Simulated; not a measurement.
Crystal: ThSi2.

```
Th Si
1.0
    -2.06300    2.06300    7.17300
     2.06300   -2.06300    7.17300
     2.06300    2.06300   -7.17300
Th Si
2 4
Direct
  0.75000 0.25000 0.50000
  0.00000 0.00000 0.00000
  0.58350 0.58350 0.00000
  0.33350 0.83350 0.50000
  0.16650 0.66650 0.50000
  0.41650 0.41650 0.00000
```

Base run:

| Quantity | Value |
| --- | --- |
| Program | unnamed code |
| Functional | LDA |
| Potentials or basis | built-in PAW |
| Cutoff | 420 eV |
| Density cutoff | 1680 eV |
| k mesh | 7 × 7 × 7 |
| Occupations | fermi-dirac, width 0.05 eV |
| Spin | no spin polarisation |
| Hubbard terms | Th f U = 6 eV |

Its results: band gap on the k mesh none (metal or under the smearing width); pressure 0.2 GPa; largest force 0.020 eV/Å.

Problem. The run is repeated on the same cell with these changes: hubbard terms from Th f U = 6 eV to none; hubbard projectors from ortho-atomic (the default) to none. What comes out?

Solution. Band gap on the k mesh none (metal or under the smearing width); pressure -3.9 GPa; largest force 0.052 eV/Å.

Caveats: spin-orbit coupling is left out, which moves the levels of the heavy elements; the PAW data sets come from PBE, with cores solved anew for the run's functional, which leaves a small shift of forces and pressure; the magnetic or orbital state may not be the lowest (some runs); U without spin polarisation on a metal has little footing (some runs); the U is typed as a test and isn't derived for this compound (some runs).

Not every run made on this cell is shown here.

Wall-clock times with 6 atoms in the input: LDA single point, 4 s; LDA+U single point, 8.8 s. They ran on 2 threads of Arm Neoverse V2. Launch command: `dft run input.yaml --threads 2 --pin off --max-ram 5632MiB --backend cpu --events-out ev --progress --plain --runs-dir out`. Each time covers all that its run computed. The hosts were shared, and the program was a development build.
